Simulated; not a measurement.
The system is InF3.

```
In F
1.0
     2.60214    1.50235    4.90751
    -2.60214    1.50235    4.90751
     0.00000   -3.00469    4.90751
In F
2 6
Cartesian
  0.0000 0.0000 7.3613
  0.0000 0.0000 0.0000
  -0.7583 1.5023 8.5881
  -1.6802 0.0945 6.1344
  0.9219 1.4079 6.1344
  0.7583 -1.5023 6.1344
  -0.9219 -1.4079 8.5881
  1.6802 -0.0945 8.5881
```

The cell comes from a database or a generator and needn't be the stable form of this composition.

Base run:

```yaml
Program: an electronic-structure code
Functional: LDA
Potentials_or_basis: all-electron LAPW, scalar-relativistic
Cutoff: 377 eV (chosen from the basis error)
Basis_error_allowed: 0.002 eV/atom
k_mesh: 6 × 6 × 6
Occupations: fermi-dirac, width 0.05 eV
Spin: no spin polarisation
```

Its results: band gap on the k mesh 4.01 eV, indirect (least direct gap 4.04 eV); pressure -4.1 GPa; largest force 0.199 eV/Å.

Q: The run is repeated on the same cell with these changes: functional from LDA to PBEsol. What comes out?

A: Band gap on the k mesh 4.16 eV, indirect (least direct gap 4.19 eV); pressure 0.3 GPa; largest force 0.039 eV/Å.

PBEsol binds less tightly than LDA, so the same cell stands under more pressure.

Caveats: spin-orbit coupling is left out, which moves the levels of the heavy elements.

A k mesh can miss the band edges.

Wall-clock times with 8 atoms in the input: LDA band structure, 30 s; PBEsol band structure, 32 s. They ran on 4 threads of Arm Neoverse V1. Launch command: `dft run input.yaml --threads 4 --pin off --max-ram 12288MiB --backend cpu --events-out ev --progress --plain --runs-dir out`. Each time covers all that its run computed. The hosts were shared with other jobs. The program was a development build.
